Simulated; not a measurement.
The following input was run with an electronic-structure code.

```yaml
crystal:
  lattice:
    - [2.2925282754, -3.103263196, 0.0425735141]
    - [2.2925282754, 3.103263196, 0.0425735141]
    - [-1.4239701244, 0.0, 2.0402486963]
  atoms:
    - { symbol: Cl, position: [0.5, 0.5, 0.5] }
basis:
  ecutwfc: 420
kpoints:
  mp_grid: { grid: [14, 14, 20] }
hamiltonian:
  xc: pbesol
scf:
  occupations: { method: gaussian, width: 0.1 }
output:
  forces: true
  stress: true
  eigenvalues: true
  populations: true
```

It can be run as
```bash
dft run input.yaml --threads 1 --pin off --backend cpu --events-out ev --progress --plain --runs-dir out  # memory cap (--max-ram) not shown
```

Level of theory: DFT PBEsol, scalar-relativistic, plane waves, PAW.

Part of what the program printed, abridged (iterations and final results):

```
SCF iter   1: F=—  HF=-1060.476892 eV  |F-HF|=—  |Δ(HF+E_count)|=         —  Δρ=9.03e-3  dr2=1.45e-2  ethr=1.77e-3  ⟨swp⟩=6.8  Hψ=70111  notcnv=0
SCF iter   2: F=—  HF=-1060.474270 eV  |F-HF|=—  |Δ(HF+E_count)|=   2.62e-3  Δρ=6.44e-3  dr2=7.37e-3  ethr=2.07e-4  ⟨swp⟩=2.2  Hψ=20489  notcnv=0  defer=150
SCF iter   3: F=—  HF=-1060.472272 eV  |F-HF|=—  |Δ(HF+E_count)|=   2.00e-3  Δρ=7.76e-4  dr2=1.32e-4  ethr=1.05e-4  ⟨swp⟩=1.7  Hψ=9915  notcnv=0  defer=150
SCF iter   4: F=—  HF=-1060.472300 eV  |F-HF|=—  |Δ(HF+E_count)|=   2.88e-5  Δρ=6.53e-4  dr2=8.34e-5  ethr=1.88e-6  ⟨swp⟩=2.7  Hψ=11911  notcnv=0  defer=150
SCF iter   5: F=—  HF=-1060.472280 eV  |F-HF|=—  |Δ(HF+E_count)|=   2.09e-5  Δρ=1.82e-4  dr2=7.29e-6  ethr=1.19e-6  ⟨swp⟩=1.0  Hψ=8143  notcnv=0  defer=130
SCF iter   6: F=—  HF=-1060.472281 eV  |F-HF|=—  |Δ(HF+E_count)|=   1.48e-6  Δρ=1.15e-4  dr2=2.44e-6  ethr=1.04e-7  ⟨swp⟩=2.7  Hψ=12166  notcnv=0  defer=128
SCF iter   7: F=—  HF=-1060.472280 eV  |F-HF|=—  |Δ(HF+E_count)|=   5.93e-7  Δρ=2.92e-5  dr2=1.54e-7  ethr=3.49e-8  ⟨swp⟩=1.0  Hψ=8104  notcnv=0  defer=125
SCF iter   8: F=-1060.472280 eV  HF=-1060.472280 eV  |F-HF|=2.27e-9  |Δ(HF+E_count)|=   3.73e-8  Δρ=5.04e-6  dr2=4.15e-9  ethr=1.43e-9  ⟨swp⟩=5.3  Hψ=29530  notcnv=0
SCF 1 converged in 8 iterations: F = -1060.472280 eV  dr2 = 4.15e-9
SCF converged after 8 iterations
Free energy (F): -1060.472280 eV
Harris-Foulkes:  -1060.472280 eV  (|F-HF|=2.27e-9)
Internal energy: -1060.459137 eV  (E = F + TS)
E sigma→0 (E₀):  -1060.465709 eV
Entropy (-TS):   -0.013143 eV (-13.143 meV/atom)
Fermi energy:    -0.200482 eV
--- Per-component energies (eV) ---
  E_band       = -36.640568
  E_kinetic    = 157.019682
  E_local      = -263.996480  (includes V_loc(G=0)·N_el)
  E_nonlocal   = 29.017972
  E_hartree    = 78.286857
  E_xc         = -103.896675
  E_vxc        = -118.582428  (∫ρ·V_xc dr)
  E_paw        = -641.194909  (= ΣΔE_a)
  E_vpaw       = 3.326896  (= ΣTr[D̂ρ^β])
  E_aug_tail   = 0.000096  (compensation charges beyond the density's cutoff)
  E_ewald      = -315.774112
  E_core_change = 0.078432  (= ΣΔE_core)
  E_smearing   = -0.013143  (= −TS)
--- Forces (eV/Å), atoms counted from 1 ---
  atom   1  Cl     0.00000000     0.00000000     0.00000000
--- Stress (GPa, compression-positive) ---
       -5.396953       0.000000       6.262660
        0.000000       0.318661       0.000000
        6.262660       0.000000     -10.132322
  P = ⅓ Tr σ = -5.0702 GPa (-50.702 kbar)
--- Band table (eV; the first three rows and the last of 1059) ---
  k-point 0: bands = ["-15.0581", "-1.4497", "-1.2948", "3.1091", "6.5255", "11.3378", "12.1690", "13.4223"]
  k-point 1: bands = ["-15.0096", "-1.4554", "-1.2742", "2.8082", "6.6535", "11.3199", "12.2624", "13.7829"]
  k-point 2: bands = ["-14.8654", "-1.4650", "-1.2132", "2.0175", "7.0236", "11.2893", "12.5405", "14.7461"]
  k-point 1058: bands = ["-12.2395", "-5.0999", "-0.6115", "-0.1640", "8.5190", "9.6772", "15.7008", "15.9095"]
--- Löwdin populations: 1 site ---
  site symbol q [e]
     0     Cl      6.9789
  spilling = 0.003019 (of n_electrons = 7.000000)
```

Self-consistency was reached.

The cell holds chains, and where no dispersion correction was added their binding is poorly described. The cell has an odd number of electrons and was run without spin polarisation, which forces a half-filled band: energy, forces and stress belong to that artificial state.

Timing: the PBEsol single point behind this needed 15 s of wall time on one thread (processor not recorded). The program was a development build.
